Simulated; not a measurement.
Set up this calculation, as the native input.

```
Task                : band structure
Functional          : PBEsol
Potentials or basis : all-electron LAPW, scalar-relativistic
Cutoff              : 234 eV (chosen from the basis error)
Basis error allowed : 0.002 eV/atom
k mesh              : 9 × 9 × 9
Occupations         : fermi-dirac, width 0.05 eV
Spin                : no spin polarisation
```

PdAu3:

```
Au Pd
1.0
    -2.05260    2.05260    4.00265
     2.05260   -2.05260    4.00265
     2.05260    2.05260   -4.00265
Au Pd
3 1
Direct
  0.50000 0.50000 0.00000
  0.25000 0.75000 0.50000
  0.75000 0.25000 0.50000
  0.00000 0.00000 0.00000
```

The cell comes from a database or a generator and needn't be the stable form of this composition.

One way to write it, as run:

input.yaml

```yaml
crystal:
  lattice:
    - [-2.05259754, 2.05259754, 4.0026498]
    - [2.05259754, -2.05259754, 4.0026498]
    - [2.05259754, 2.05259754, -4.0026498]
  atoms:
    - { symbol: Au, position: [0.5, 0.5, 0.0] }
    - { symbol: Au, position: [0.25, 0.75, 0.5] }
    - { symbol: Au, position: [0.75, 0.25, 0.5] }
    - { symbol: Pd, position: [0.0, 0.0, 0.0] }
kpoints:
  mp_grid: { grid: [9, 9, 9] }
  band_path:
    path:
      - [0.0, 0.0, 0.0]
      - [0.0, 0.0, 0.5]
      - [-0.131486881, 0.131486881, 0.5]
      - [-0.3157434405, 0.3157434405, 0.3157434405]
      - [0.0, 0.0, 0.0]
      - [0.5, 0.5, -0.5]
      - [0.3157434405, 0.6842565595, -0.3157434405]
      - [0.0, 0.5, 0.0]
    npoints: 6
scf:
  occupations: { method: fermi_dirac, width: 0.05 }
hamiltonian:
  xc: pbesol
  pseudopotentials: { kind: all_electron, lapw: { basis_error: 0.002 } }
output:
  forces: true
  stress: true
  eigenvalues: true
```

Potentials or basis: all-electron LAPW, scalar-relativistic.

The run is started by

```bash
$ dft run input.yaml --threads 2 --pin off --max-ram 8192MiB --backend cpu --events-out ev --progress --plain --runs-dir out
```

Results of the run:

```yaml
Pressure: -5.4 GPa
Band_gap_along_the_path: none (metal or under the smearing width)
```

Caveat: spin-orbit coupling is left out, which moves the levels of the heavy elements.

Run time: 2.3 min on 2 threads of Intel(R) Xeon(R) Processor @ 2.50GHz (Skylake/Cascade Lake) (shared host), peak memory 1.1 GiB.
